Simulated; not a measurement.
Input and command of a plane-wave DFT calculation:

```yaml
crystal:
  lattice:
    - [4.0031396433, 0.0, 0.0]
    - [-2.0015698216, 3.466820626, 0.0]
    - [0.0, 0.0, 4.8594646107]
  atoms:
    - { symbol: Al, position: [0.0, 0.0, 0.0] }
    - { symbol: Al, position: [0.2209215665, 0.6666666667, 0.7403856998] }
    - { symbol: Al, position: [0.6666666667, 0.3333333333, 0.3522170941] }
    - { symbol: Ni, position: [0.3333333333, 0.6666666667, 0.1455709067] }
    - { symbol: Ni, position: [0.6666666667, 0.3333333333, 0.8544290933] }
basis:
  ecutwfc: 420
kpoints:
  mp_grid: { grid: [12, 12, 10] }
hamiltonian:
  xc: pbesol
scf:
  occupations: { method: gaussian, width: 0.15 }
output:
  forces: true
  stress: true
  eigenvalues: true
  write_density: true
  write_potential: true
  elf: true
  volumetric_format: npy
```

```bash
dft run input.yaml --threads 2 --pin off --max-ram 5120MiB --backend cpu --events-out ev --progress --plain --runs-dir out
```

Processor: Intel(R) Xeon(R) Platinum 8375C CPU @ 2.90GHz (Ice Lake), 2 threads, on a host shared with other jobs.

Question: Estimate time, memory and problem size.

Answer: About 94 s on 2 threads of Intel(R) Xeon(R) Platinum 8375C CPU @ 2.90GHz (Ice Lake), with other jobs on the host, peak memory 1.2 GiB. It solves 28 bands at 724 k points (the mesh reduced by symmetry) with about 1325 plane waves, in 8 SCF iterations.
